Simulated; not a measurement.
# Br: the effect of target pressure

The system is Br.

```xyz
1
Lattice="-1.2868 1.7200 3.5780 1.2868 -1.7200 3.5780 1.2868 1.7200 -3.5780" Properties=species:S:1:pos:R:3 pbc="T T T"
Br    0.0000    0.0000    0.0000
```

Alike in all runs:

- Program: an electronic-structure code
- Task: relaxation of cell and atoms
- Functional: PBEsol
- Potentials or basis: built-in PAW
- Cutoff: 420 eV (not typed: the program's choice for these potentials)
- k mesh: 13 × 13 × 13
- Occupations: fermi-dirac, width 0.05 eV
- Spin: no spin polarisation

Each run relaxes the cell or the atoms first.

Q: One run gave: relaxed volume 17.90 Å³/atom. Which target pressure did it use?
A. 0 GPa
B. 30 GPa
C. 20 GPa
D. 5 GPa
E. 2 GPa

A: B.

```tsv
target pressure	relaxed volume (Å³/atom)
0 GPa	30.81
2 GPa	26.69
5 GPa	24.33
10 GPa	22.17
20 GPa	19.46
30 GPa	17.90
```

Caveats: the plane-wave basis is chosen anew once the cell has moved, so the energies of steps on either side of that aren't comparable; an odd number of electrons without spin polarisation forces a metal; a magnetic or distorted state may lie lower; the PAW data sets come from PBE, with cores solved anew for the run's functional, which leaves a small shift of forces and pressure; the volume moved by over 15 % (some runs).

Timing: 6 timed runs behind this (PBEsol cell relaxation) needed 17 to 59 s of wall time each (median 26 s), on 2 threads of Arm Neoverse V1. Launch command: `dft run input.yaml --threads 2 --pin off --max-ram 5632MiB --backend cpu --events-out ev --progress --plain --runs-dir out`. The hosts were shared with other jobs. The program was a development build.
